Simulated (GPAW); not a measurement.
Runs of GPAW 26.7.0 on SnS. Symmetry: F-43m, No. 216, cubic system. Conventional cell: a = 6.530 Å, b = 6.530 Å, c = 6.530 Å, α = 90.00°, β = 90.00°, γ = 90.00°. Around Sn (site symmetry -43m) lie 4 S at 2.83 Å. S (site symmetry -43m) is surrounded by 4 Sn at 2.83 Å. Measurements of this composition are mostly on another form, of space group No. 62.

```csv
level,exact-exchange share,gap on the mesh (eV)
PBEh(alpha),0.5,(a)
PBEh(alpha),0.35,(b)
PBE0,0.25,1.99
PBEh(alpha),0.1,1.25
PBEh(alpha),0.2,1.74
```

Alike in all rows: task single point; potentials or basis GPAW PAW data sets (gpaw-data 1.2.1), pw; no spin polarisation; cell as given; k mesh 2 × 2 × 2; cutoff (eV) 450; smearing fermi-dirac 0.05 eV; the mesh is coarse, so values aren't converged.

**Question.** Estimate the missing entries.

**Answer.** (a) 3.24; (b) 2.49.

Caveats: all runs use coarse meshes; exact exchange converges slowly with the k mesh, and this mesh is small; spin-orbit coupling is left out, which moves the levels of the heavy elements.

A k mesh can miss the band edges, and the runs leave out spin-orbit coupling on Sn.

Wall time of the runs with 2 atoms in the input: PBE0 single point, 68 s; PBEh(alpha) single point (4 runs), 63 s to 1.8 min each. They ran on 4 MPI ranks of Intel Xeon Platinum 8259CL (Skylake/Cascade Lake). Each time covers all that its run computed. The hosts were shared, so the times are rough.
